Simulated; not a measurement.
# CsAuF4: lattice vibrations and screening, part 3 of 4

Aim: for CsAuF4, relax the cell, tighten the relaxation for response calculations, compute the phonons at Γ and, if it has a gap, its response to an electric field and read the electric field gradients at the nuclei.

DFT PBEsol, scalar-relativistic, plane waves, PAW. The steps go on from the part before.

## (4) Relaxing to 0.001 eV/Å

Response functions are second derivatives at a minimum, so forces and stress are first brought close to zero on the mesh and occupations that the response runs use.

input.yaml

```yaml
crystal:
  lattice:
    - [-2.7439097873, 3.3500136118, 6.2348788314]
    - [2.7439097873, -3.3500136118, 6.2348788314]
    - [2.7439097873, 3.3500136118, -6.2348788314]
  atoms:
    - { symbol: Cs, position: [0.2167692695, 0.7167692695, 0.5] }
    - { symbol: Cs, position: [0.7832307305, 0.2832307305, 0.5] }
    - { symbol: Au, position: [0.5, 0.5, 0.0] }
    - { symbol: Au, position: [0.0, 0.0, 0.0] }
    - { symbol: F, position: [0.2123114751, 0.5, 0.7123114751] }
    - { symbol: F, position: [0.3450434378, 0.3450434378, 0.0] }
    - { symbol: F, position: [0.6890623657, 0.8879584948, 0.8011038709] }
    - { symbol: F, position: [0.9131453761, 0.1120415052, 0.8011038709] }
    - { symbol: F, position: [0.7876885249, 0.5, 0.2876885249] }
    - { symbol: F, position: [0.0868546239, 0.8879584948, 0.1988961291] }
    - { symbol: F, position: [0.6549565622, 0.6549565622, 0.0] }
    - { symbol: F, position: [0.3109376343, 0.1120415052, 0.1988961291] }
basis:
  ecutwfc: 420
kpoints:
  mp_grid: { grid: [8, 8, 8] }
hamiltonian:
  xc: pbesol
scf:
  occupations: { method: fixed }
output:
  forces: true
  stress: true
  eigenvalues: true
relax:
  adjacent_minimum: "off"
  f_tol: 0.001
  max_steps: 60
  cell: { stress_tol: 0.01 }
```

Command:

```sh
> dft run input.yaml --threads 4 --pin off --max-ram 12288MiB --backend cpu --events-out ev --progress --plain --runs-dir out
```

Standard output:

```text
Warning: RAYON_NUM_THREADS=4 ignored (pool sized by the plan → 4); use --threads N
Engine: dft, aarch64-unknown-linux-gnu
Pseudopotentials: kind: paw
Pseudopotential: Cs, paw, valence charge 9, recommended cutoff 420 eV (normal), Cs.paw
Pseudopotential: Au, paw, valence charge 19, recommended cutoff 420 eV (normal), Au.paw
Pseudopotential: F, paw, valence charge 7, recommended cutoff 420 eV (normal), F.paw
Functional definition: PBEsol
  exchange = pbesol_x
  correlation = pbesol_c
Crystal: 12 atoms, lattice volume = 229.247 Å³
Basis set: ecut = 420 eV, 4483 PW (Γ), exchange–correlation on 108×108×108 points (8 copies of the dense FFT grid, shifted against one another)
Bands: 68, of which v1, the nominal top of the filled ones, is band 56 counted from 1 (55 counted from 0)
Symmetry: 8 space group operations
Space group: Immm (ITA 71), of the structure as read, at distance tolerance 6.1e-5 Å
k-points: 95 of 512
Non-local potential: Cs, projectors of the file, l = 0: 3, l = 1: 2, l = 2: 2, l = 3: 2
Non-local potential: Au, projectors of the file, l = 0: 3, l = 1: 2, l = 2: 2, l = 3: 1
Non-local potential: F, projectors of the file, l = 0: 2, l = 1: 2, l = 2: 1
PAW form: soft (Blöchl's): semilocal exchange-correlation on the pseudo side does not see the compensation charge
PAW frozen core: Cs, regenerated for the run's functional, and the local potential with it (the file was generated under x = pbe(κ = 0.804, μ = 0.2195149727645171), c = pbe(β = 0.06672455060314922))
PAW frozen core: Au, regenerated for the run's functional, and the local potential with it (the file was generated under x = pbe(κ = 0.804, μ = 0.2195149727645171), c = pbe(β = 0.06672455060314922))
PAW frozen core: F, regenerated for the run's functional, and the local potential with it (the file was generated under x = pbe(κ = 0.804, μ = 0.2195149727645171), c = pbe(β = 0.06672455060314922))
PAW one-centre angular grid: Cs, 194 points (default); XC on 64 Gauss nodes
PAW one-centre angular grid: Au, 590 points (default); XC on 64 Gauss nodes
PAW one-centre angular grid: F, 110 points (default); XC on 64 Gauss nodes
Initial density: superposition of atomic densities (neutral atoms: chi_scale 0, normalization atom), corrected by the library's trained network
Initial wavefunctions: pseudopotential atomic-orbital guess
Functional: x = pbesol(κ = 0.804, μ = 0.12345679012345678), c = pbesol(β = 0.046)
SCF iter   1: F=—  HF=-43588.356002 eV  |F-HF|=—  |Δ(HF+E_count)|=         —  Δρ=1.17e-2  dr2=1.92e-1  ethr=1.77e-3  ⟨swp⟩=5.0  Hψ=21818  notcnv=0  defer=950
preconditioner: auto → Resta (q_TF=auto, 2.421 Å⁻¹)  ε∞=3.9  [insulator: Δε(μ)=2.526 eV  Ē_g=14.063 eV  n_scr=48 (ndim 8)  ℏωp=24.0 eV  f_vac=0.138  ε∞_Penn≈3.9]
SCF iter   2: F=—  HF=-43588.308967 eV  |F-HF|=—  |Δ(HF+E_count)|=   4.70e-2  Δρ=2.66e-3  dr2=1.11e-2  ethr=1.71e-4  ⟨swp⟩=2.3  Hψ=12144  notcnv=0  defer=950
SCF iter   3: F=—  HF=-43588.307885 eV  |F-HF|=—  |Δ(HF+E_count)|=   1.08e-3  Δρ=9.71e-4  dr2=1.31e-3  ethr=9.92e-6  ⟨swp⟩=2.1  Hψ=9387  notcnv=0  defer=950
SCF iter   4: F=—  HF=-43588.308408 eV  |F-HF|=—  |Δ(HF+E_count)|=   5.23e-4  Δρ=3.64e-4  dr2=2.20e-4  ethr=1.17e-6  ⟨swp⟩=2.1  Hψ=10297  notcnv=0  defer=950
SCF iter   5: F=—  HF=-43588.308569 eV  |F-HF|=—  |Δ(HF+E_count)|=   1.61e-4  Δρ=6.35e-5  dr2=1.06e-5  ethr=1.97e-7  ⟨swp⟩=2.0  Hψ=9066  notcnv=0  defer=846
SCF iter   6: F=—  HF=-43588.308581 eV  |F-HF|=—  |Δ(HF+E_count)|=   1.22e-5  Δρ=5.95e-5  dr2=5.18e-6  ethr=9.46e-9  ⟨swp⟩=2.0  Hψ=10370  notcnv=0  defer=698
SCF iter   7: F=—  HF=-43588.308581 eV  |F-HF|=—  |Δ(HF+E_count)|=   5.73e-7  Δρ=8.20e-6  dr2=1.77e-7  ethr=4.63e-9  ⟨swp⟩=2.1  Hψ=10203  notcnv=0  defer=699
SCF iter   8: F=-43588.308581 eV  HF=-43588.308581 eV  |F-HF|=2.09e-8  |Δ(HF+E_count)|=   2.26e-7  Δρ=2.78e-6  dr2=2.04e-8  ethr=8.93e-11  ⟨swp⟩=12.5  Hψ=33371  notcnv=0
SCF 1 converged in 8 iterations: F = -43588.308581 eV  dr2 = 2.04e-8
relax step   1: F+E_penalty+E_count = -43588.30858098 eV  Δ(F+E_penalty+E_count) = +0.000e0 eV  max|allowed force component| = 1.434e-3 eV/Å  Δτ_max = 0.0000 Å  P = +0.007 GPa  Ω = 229.247 Å³  (8 SCF iters, dr2 threshold 1.00e-7 eV, accepted)
Crystal: 12 atoms, lattice volume = 229.287 Å³
Initial density: handed on by an earlier stage of this run
Initial wavefunctions: those handed on with the density
iter 1 solved again at ethr=2.01e-8 eV; its pass at ethr=3.10e-3 eV (dr2=2.25e-5 eV) is discarded
SCF iter   1: F=—  HF=-43588.308491 eV  |F-HF|=—  |Δ(HF+E_count)|=         —  Δρ=2.25e-4  dr2=1.98e-5  ethr=2.01e-8  ⟨swp⟩=2.2  Hψ=23665  notcnv=0  defer=673
preconditioner: auto → Resta (q_TF=auto, 2.421 Å⁻¹)  ε∞=3.9  [insulator: Δε(μ)=2.568 eV  Ē_g=14.124 eV  n_scr=48 (ndim 8)  ℏωp=24.0 eV  f_vac=0.131  ε∞_Penn≈3.9]
SCF iter   2: F=—  HF=-43588.308486 eV  |F-HF|=—  |Δ(HF+E_count)|=   5.09e-6  Δρ=1.12e-4  dr2=4.01e-6  ethr=1.77e-8  ⟨swp⟩=2.0  Hψ=8609  notcnv=0  defer=673
SCF iter   3: F=—  HF=-43588.308482 eV  |F-HF|=—  |Δ(HF+E_count)|=   4.02e-6  Δρ=4.30e-5  dr2=8.45e-7  ethr=3.58e-9  ⟨swp⟩=2.4  Hψ=10007  notcnv=0  defer=673
SCF iter   4: F=—  HF=-43588.308482 eV  |F-HF|=—  |Δ(HF+E_count)|=   1.26e-8  Δρ=4.13e-6  dr2=3.83e-8  ethr=7.54e-10  ⟨swp⟩=2.4  Hψ=9439  notcnv=0  defer=673
SCF iter   5: F=—  HF=-43588.308482 eV  |F-HF|=—  |Δ(HF+E_count)|=   3.95e-9  Δρ=1.49e-6  dr2=6.77e-9  ethr=3.42e-11  ⟨swp⟩=2.3  Hψ=9268  notcnv=0  defer=673
SCF iter   6: F=-43588.308482 eV  HF=-43588.308482 eV  |F-HF|=1.67e-10  |Δ(HF+E_count)|=   1.91e-9  Δρ=4.54e-7  dr2=5.90e-10  ethr=1.54e-12  ⟨swp⟩=8.2  Hψ=29832  notcnv=0
SCF 2 converged in 6 iterations: F = -43588.308482 eV  dr2 = 5.90e-10
relax step   2: F+E_penalty+E_count = -43588.30848211 eV  Δ(F+E_penalty+E_count) = +9.887e-5 eV  max|allowed force component| = 1.004e-3 eV/Å  Δτ_max = 0.0009 Å  P = -0.002 GPa  Ω = 229.287 Å³  energy of the carried Pulay correction = -1.182e-4 eV  (6 SCF iters, dr2 threshold 1.73e-9 eV, accepted)
Crystal: 12 atoms, lattice volume = 229.210 Å³
iter 1 solved again at ethr=7.52e-9 eV; its pass at ethr=3.10e-3 eV (dr2=8.42e-6 eV) is discarded
SCF iter   1: F=—  HF=-43588.308721 eV  |F-HF|=—  |Δ(HF+E_count)|=         —  Δρ=1.23e-4  dr2=9.17e-6  ethr=7.52e-9  ⟨swp⟩=2.1  Hψ=23574  notcnv=0  defer=670
SCF iter   2: F=—  HF=-43588.308715 eV  |F-HF|=—  |Δ(HF+E_count)|=   6.20e-6  Δρ=5.73e-5  dr2=1.82e-6  ethr=7.52e-9  ⟨swp⟩=2.2  Hψ=9655  notcnv=0  defer=670
SCF iter   3: F=—  HF=-43588.308714 eV  |F-HF|=—  |Δ(HF+E_count)|=   2.71e-7  Δρ=1.49e-5  dr2=3.30e-7  ethr=1.62e-9  ⟨swp⟩=2.0  Hψ=10197  notcnv=0  defer=670
SCF iter   4: F=—  HF=-43588.308714 eV  |F-HF|=—  |Δ(HF+E_count)|=   5.64e-8  Δρ=4.56e-6  dr2=4.52e-8  ethr=2.95e-10  ⟨swp⟩=2.3  Hψ=9898  notcnv=0  defer=670
SCF iter   5: F=—  HF=-43588.308714 eV  |F-HF|=—  |Δ(HF+E_count)|=   3.99e-9  Δρ=1.48e-6  dr2=6.90e-9  ethr=4.04e-11  ⟨swp⟩=2.2  Hψ=9370  notcnv=0  defer=670
SCF iter   6: F=—  HF=-43588.308714 eV  |F-HF|=—  |Δ(HF+E_count)|=  6.98e-10  Δρ=5.31e-7  dr2=6.47e-10  ethr=6.16e-12  ⟨swp⟩=2.0  Hψ=9152  notcnv=0  defer=670
SCF iter   7: F=—  HF=-43588.308714 eV  |F-HF|=—  |Δ(HF+E_count)|=  4.07e-10  Δρ=5.19e-7  dr2=4.03e-10  ethr=1.00e-12  ⟨swp⟩=2.0  Hψ=10172  notcnv=0  defer=670
SCF iter   8: F=-43588.308714 eV  HF=-43588.308714 eV  |F-HF|=1.46e-11  |Δ(HF+E_count)|=  5.82e-11  Δρ=7.33e-8  dr2=1.79e-11  ethr=1.00e-12  ⟨swp⟩=7.0  Hψ=32320  notcnv=0
SCF 3 converged in 8 iterations: F = -43588.308714 eV  dr2 = 1.79e-11
relax step   3: F+E_penalty+E_count = -43588.30871441 eV  Δ(F+E_penalty+E_count) = -2.323e-4 eV  max|allowed force component| = 6.462e-4 eV/Å  Δτ_max = 0.0006 Å  P = +0.003 GPa  Ω = 229.210 Å³  energy of the carried Pulay correction = +1.120e-4 eV  (8 SCF iters, dr2 threshold 6.30e-11 eV, accepted)
[... 11 lines left out ...]
relax step   4: F+E_penalty+E_count = -43588.30849094 eV  Δ(F+E_penalty+E_count) = +2.235e-4 eV  max|allowed force component| = 6.397e-4 eV/Å  Δτ_max = 0.0000 Å  P = +0.001 GPa  Ω = 229.210 Å³  stress off target by 4.00e-2 GPa  SCF on the basis re-selected at this cell (its energy is not comparable with the rows above)  (6 SCF iters)
[... 11 lines left out ...]
relax step   5: F+E_penalty+E_count = -43588.30800633 eV  Δ(F+E_penalty+E_count) = +4.846e-4 eV  max|allowed force component| = 1.423e-3 eV/Å  Δτ_max = 0.0010 Å  P = +0.001 GPa  Ω = 229.347 Å³  energy of the carried Pulay correction = -5.423e-4 eV  (6 SCF iters, dr2 threshold 4.01e-9 eV, accepted)
[... 12 lines left out ...]
relax step   6: F+E_penalty+E_count = -43588.30789859 eV  Δ(F+E_penalty+E_count) = +1.077e-4 eV  max|allowed force component| = 4.292e-4 eV/Å  Δτ_max = 0.0007 Å  P = +0.001 GPa  Ω = 229.382 Å³  energy of the carried Pulay correction = -6.514e-4 eV  (8 SCF iters, dr2 threshold 1.27e-10 eV, accepted)
[... 10 lines left out ...]
relax step   7: F+E_penalty+E_count = -43588.30857876 eV  Δ(F+E_penalty+E_count) = -6.802e-4 eV  max|allowed force component| = 4.233e-4 eV/Å  Δτ_max = 0.0000 Å  P = +0.003 GPa  Ω = 229.382 Å³  stress off target by 1.38e-2 GPa  SCF on the basis re-selected at this cell (its energy is not comparable with the rows above)  (6 SCF iters)
[... 11 lines left out ...]
relax step   8: F+E_penalty+E_count = -43588.30829541 eV  Δ(F+E_penalty+E_count) = +2.833e-4 eV  max|allowed force component| = 1.162e-4 eV/Å  Δτ_max = 0.0003 Å  P = -0.002 GPa  Ω = 229.465 Å³  energy of the carried Pulay correction = -2.890e-4 eV  (6 SCF iters, dr2 threshold 4.76e-10 eV, accepted)
iter 1 solved again at ethr=3.74e-7 eV; its pass at ethr=3.10e-3 eV (dr2=4.19e-4 eV) is discarded
SCF iter   1: F=—  HF=-43588.308535 eV  |F-HF|=—  |Δ(HF+E_count)|=         —  Δρ=2.76e-5  dr2=4.43e-8  ethr=3.74e-7  ⟨swp⟩=3.0  Hψ=36112  notcnv=0  defer=950
eigensolver tolerance schedule: the retry pair's looser diagonalisation over-reported the residual by 9458.66 of it (diagonalisation noise at an unbounded share of the residual, at the tolerance the schedule requests for it); recorded, not acted on — ethr = c·dr2/N_el stays at c = 1.0e-1
preconditioner: auto → Resta (q_TF=auto, 2.421 Å⁻¹)  ε∞=3.9  [insulator: Δε(μ)=2.572 eV  Ē_g=14.134 eV  n_scr=48 (ndim 8)  ℏωp=24.0 eV  f_vac=0.132  ε∞_Penn≈3.9]
SCF iter   2: F=—  HF=-43588.308559 eV  |F-HF|=—  |Δ(HF+E_count)|=   2.41e-5  Δρ=1.39e-5  dr2=1.11e-8  ethr=3.95e-11  ⟨swp⟩=3.0  Hψ=13893  notcnv=0  defer=948
SCF iter   3: F=—  HF=-43588.308570 eV  |F-HF|=—  |Δ(HF+E_count)|=   1.04e-5  Δρ=1.50e-6  dr2=1.21e-9  ethr=9.91e-12  ⟨swp⟩=2.0  Hψ=10345  notcnv=0  defer=949
SCF iter   4: F=—  HF=-43588.308570 eV  |F-HF|=—  |Δ(HF+E_count)|=   7.04e-8  Δρ=1.99e-7  dr2=8.09e-11  ethr=1.08e-12  ⟨swp⟩=2.0  Hψ=10336  notcnv=0  defer=949
SCF iter   5: F=—  HF=-43588.308570 eV  |F-HF|=—  |Δ(HF+E_count)|=  1.46e-10  Δρ=8.48e-8  dr2=2.27e-11  ethr=1.00e-12  ⟨swp⟩=1.0  Hψ=5785  notcnv=0  defer=949
SCF iter   6: F=-43588.308570 eV  HF=-43588.308570 eV  |F-HF|=7.28e-12  |Δ(HF+E_count)|=  5.82e-11  Δρ=4.13e-8  dr2=4.47e-12  ethr=1.00e-12  ⟨swp⟩=13.3  Hψ=40285  notcnv=0
SCF 9 converged in 6 iterations: F = -43588.308570 eV  dr2 = 4.47e-12
relax step   9: F+E_penalty+E_count = -43588.30856958 eV  Δ(F+E_penalty+E_count) = -2.742e-4 eV  max|allowed force component| = 1.330e-4 eV/Å  Δτ_max = 0.0000 Å  P = +0.001 GPa  Ω = 229.465 Å³  stress off target by 4.34e-3 GPa  SCF on the basis re-selected at this cell (its energy is not comparable with the rows above)  (6 SCF iters)
basis re-selected at this cell: Δ(F+E_penalty+E_count) = -2.742e-4 eV, ΔP = +0.002 GPa vs the last step (what re-selecting the basis moved, of the pressure what is left beyond the Pulay correction that the steps carried, after the strain that the cell walked since its last selection, with what the two solves' SCF thresholds leave and, on support functions, any second-order correction that the steps lacked; it is no measure of the basis error at this ecutwfc). This SCF's stress stands 4.34e-3 GPa from its target on what of the cell is left free (relax.cell.stress_tol is 1.00e-2 GPa) and its largest allowed force component is 1.33e-4 eV/Å (relax.f_tol is 1.00e-3 eV/Å): within both
SCF converged after 6 iterations
Free energy (F): -43588.308570 eV
Harris-Foulkes:  -43588.308570 eV  (|F-HF|=7.28e-12)
Internal energy: -43588.308570 eV  (E = F + TS)
E sigma→0 (E₀):  -43588.308570 eV
Fermi energy:    3.260682 eV
--- Per-component energies (eV) ---
  E_band       = -1367.627601
  E_kinetic    = 3125.950874
  E_local      = -13314.501209  (includes V_loc(G=0)·N_el)
  E_nonlocal   = 807.451012
  E_hartree    = 5452.573139
  E_xc         = -1421.504227
  E_vxc        = -1604.379715  (∫ρ·V_xc dr)
  E_paw        = -30641.149562  (= ΣΔE_a)
  E_vpaw       = -1287.312683  (= ΣTr[D̂ρ^β])
  E_aug_tail   = 0.017873  (compensation charges beyond the density's cutoff)
  E_ewald      = -7598.393289
  E_core_change = 1.246819  (= ΣΔE_core)
  E_smearing   = -0.000000  (= −TS)
  E_closure    = -0.000000  (closes the sum)
  Σ components = -43588.308570   (vs F -43588.308570, Δ=0.00e0)
--- Forces (eV/Å), atoms counted from 1 ---
  atom   1  Cs    -0.00000000     0.00000000     0.00002085
  atom   2  Cs     0.00000000     0.00000000    -0.00002085
  atom   3  Au     0.00000000     0.00000000     0.00000000
  atom   4  Au    -0.00000000     0.00000000     0.00000000
  atom   5  F      0.00000000    -0.00013302     0.00000000
  atom   6  F     -0.00000000     0.00000000    -0.00002173
  atom   7  F      0.00000000     0.00007047     0.00006006
  atom   8  F     -0.00000000     0.00007047    -0.00006006
  atom   9  F     -0.00000000     0.00013302    -0.00000000
  atom  10  F      0.00000000    -0.00007047     0.00006006
  atom  11  F      0.00000000     0.00000000     0.00002173
  atom  12  F     -0.00000000    -0.00007047    -0.00006006
  max |Σ_I F_I| component: 6.51e-19 eV/Å
--- Stress (GPa, compression-positive) ---
        0.004344       0.000000       0.000000
        0.000000      -0.000473       0.000000
        0.000000       0.000000      -0.000986
  P = ⅓ Tr σ = 0.0010 GPa (0.010 kbar)
--- Band table (eV; the first three rows and the last of 95) ---
  k-point 0: bands = ["-101.5331", "-101.5114", "-53.2377", "-53.2294", "-53.2284", "-53.1844", "-52.2156", "-52.1901", "-18.2704", "-18.0624", "-17.9375", "-17.8634", "-17.7086", "-17.7068", "-17.6805", "-17.5669", "-14.8236", "-14.8048", "-3.1814", "-3.1654", "-2.5304", "-2.3131", "-2.2123", "-2.0796", "-1.9112", "-1.6678", "-1.6048", "-1.5696", "-1.1484", "-1.0848", "-1.0240", "-0.4793", "-0.2865", "-0.0485", "0.0229", "0.0298", "0.1302", "0.1531", "0.2522", "1.0422", "1.1940", "1.2643", "1.2965", "1.4962", "1.5060", "1.5357", "1.6777", "1.8597", "1.8942", "2.0385", "2.7999", "2.9035", "2.9708", "3.0691", "3.1315", "3.1453", "5.8801", "6.0041", "8.2913", "11.1391", "11.3541", "11.5393", "11.6184", "11.7553", "11.9956", "12.1489", "12.6924", "13.3455"]
  k-point 1: bands = ["-101.5331", "-101.5114", "-53.2377", "-53.2294", "-53.2284", "-53.1844", "-52.2156", "-52.1901", "-18.2557", "-18.0706", "-17.9341", "-17.8649", "-17.7065", "-17.7061", "-17.6804", "-17.5792", "-14.8225", "-14.8084", "-3.1415", "-3.1351", "-2.5345", "-2.3381", "-2.1824", "-2.1616", "-1.7958", "-1.7438", "-1.6055", "-1.4778", "-1.2004", "-1.1645", "-0.9519", "-0.4698", "-0.3724", "-0.1674", "0.0048", "0.0677", "0.1155", "0.2066", "0.3606", "1.0820", "1.1839", "1.2322", "1.2989", "1.3804", "1.4574", "1.4890", "1.6889", "1.8918", "1.9157", "2.1367", "2.8186", "2.8964", "2.9635", "3.0404", "3.1332", "3.1401", "5.9116", "6.0016", "8.4770", "10.7878", "11.3408", "11.5390", "11.7171", "11.8805", "12.0871", "12.4464", "12.4835", "13.3797"]
  k-point 2: bands = ["-101.5331", "-101.5114", "-53.2377", "-53.2294", "-53.2284", "-53.1844", "-52.2156", "-52.1901", "-18.2179", "-18.0892", "-17.9242", "-17.8676", "-17.7094", "-17.7084", "-17.6757", "-17.6068", "-14.8197", "-14.8173", "-3.0958", "-3.0247", "-2.5336", "-2.3976", "-2.2627", "-2.0526", "-1.8061", "-1.6744", "-1.6191", "-1.4058", "-1.2972", "-1.2857", "-0.7665", "-0.5170", "-0.4177", "-0.3636", "-0.0240", "0.0326", "0.1392", "0.1763", "0.6256", "1.0122", "1.1649", "1.1908", "1.2608", "1.2798", "1.4552", "1.4568", "1.6875", "1.8854", "1.9830", "2.1364", "2.8744", "2.8799", "2.9470", "3.0382", "3.1257", "3.1508", "5.9949", "5.9959", "8.9712", "10.3353", "11.2415", "11.3315", "11.8039", "11.9776", "12.3693", "12.3985", "12.8339", "13.1889"]
  k-point 94: bands = ["-101.5331", "-101.5114", "-53.2377", "-53.2294", "-53.2284", "-53.1844", "-52.2156", "-52.1901", "-18.2278", "-18.0933", "-17.9296", "-17.8602", "-17.7666", "-17.7114", "-17.6473", "-17.5676", "-14.8242", "-14.7956", "-3.0822", "-2.9771", "-2.5105", "-2.3435", "-2.1850", "-2.1164", "-2.0173", "-1.9279", "-1.7619", "-1.6172", "-1.1276", "-1.0564", "-1.0151", "-0.7475", "-0.2124", "-0.1125", "0.0280", "0.2218", "0.2608", "0.3081", "0.4721", "1.1339", "1.2003", "1.2459", "1.3075", "1.3707", "1.3995", "1.6067", "1.6955", "1.8175", "1.8692", "1.9891", "2.8336", "2.8530", "2.9630", "3.0772", "3.0954", "3.0975", "5.8642", "5.9653", "9.3249", "10.4221", "10.5309", "11.3104", "11.4405", "12.2184", "12.5724", "12.6742", "13.0446", "13.0801"]
--- Relaxed structure (6 steps of the walk, 6 accepted, 3 SCFs on fresh bases) ---
  F+E_penalty+E_count = -43588.30856958 eV   max|allowed force component| = 1.330e-4 eV/Å   (the final SCF, on the basis selected at the relaxed cell)
  cell:  # Å, volume = 229.4648 Å³
    - [-2.747551119681574, 3.350730327829623, 6.231187296412394]
    - [2.747551119681574, -3.350730327829623, 6.231187296412394]
    - [2.747551119681574, 3.350730327829623, -6.231187296412394]
  atoms:
    - { symbol: Cs, position: [0.21679263569441465, 0.7167926356944145, 0.49999999999999994] }
    - { symbol: Cs, position: [0.7832073643055854, 0.28320736430558535, 0.5] }
    - { symbol: Au, position: [0.5, 0.5, -1.348504685506524e-21] }
    - { symbol: Au, position: [-3.02403679531936e-21, -1.675532109812836e-21, -1.348504685506524e-21] }
    - { symbol: F, position: [0.2123616557384649, 0.49999999999999994, 0.7123616557384649] }
    - { symbol: F, position: [0.34495739532871, 0.34495739532871, -1.3485046855065237e-21] }
    - { symbol: F, position: [0.6890410989097497, 0.8879100596279057, 0.8011310392818439] }
    - { symbol: F, position: [0.913220979653938, 0.1120899403720941, 0.8011310392818439] }
    - { symbol: F, position: [0.7876383442615349, 0.49999999999999994, 0.287638344261535] }
    - { symbol: F, position: [0.08677902034606183, 0.8879100596279057, 0.19886896071815596] }
    - { symbol: F, position: [0.65504260467129, 0.65504260467129, -1.3485046855065239e-21] }
    - { symbol: F, position: [0.31095890109025004, 0.1120899403720941, 0.19886896071815593] }
```

Wall time 3.1 min (4 threads of Arm Neoverse V2, shared host); peak memory 1.4 GiB.

The steps of the relaxation:

| step | energy from step 1 (eV/cell) | largest force component (eV/Å) | pressure (GPa) | volume (Å³) |
| --- | --- | --- | --- | --- |
| 1 | 0.0000 | 0.0014 | 0.01 | 229.25 |
| 2 | 0.0001 | 0.0010 | 0.00 | 229.29 |
| 3 | -0.0001 | 0.0006 | 0.00 | 229.21 |
| 4 | 0.0001 | 0.0006 | 0.00 | 229.21 |
| 5 | 0.0006 | 0.0014 | 0.00 | 229.35 |
| 6 | 0.0007 | 0.0004 | 0.00 | 229.38 |
| 7 | 0.0000 | 0.0004 | 0.00 | 229.38 |
| 8 | 0.0003 | 0.0001 | 0.00 | 229.46 |
| 9 | 0.0000 | 0.0001 | 0.00 | 229.46 |

Step 1 is the start. Steps 4, 7, 9 each repeat the geometry before them on a plane-wave basis chosen anew, so the energy can jump there without any move.

Lengths and angles in the start's conventional setting:

|  | before | after | change |
| --- | --- | --- | --- |
| a (Å) | 5.488 | 5.495 | +0.1 % |
| b (Å) | 6.700 | 6.701 | 0.0 % |
| c (Å) | 12.470 | 12.462 | -0.1 % |
| volume (Å³/atom) | 19.10 | 19.12 | +0.1 % |
| shortest distance (Å) | 1.928 | 1.928 | 0.0 % |
| space group (0.01 Å) | Immm | Immm | same |

Forces and stress were held to the start's 8 operations: a distortion of lower symmetry was not tested.

(Part 3 of 4 ends here.)
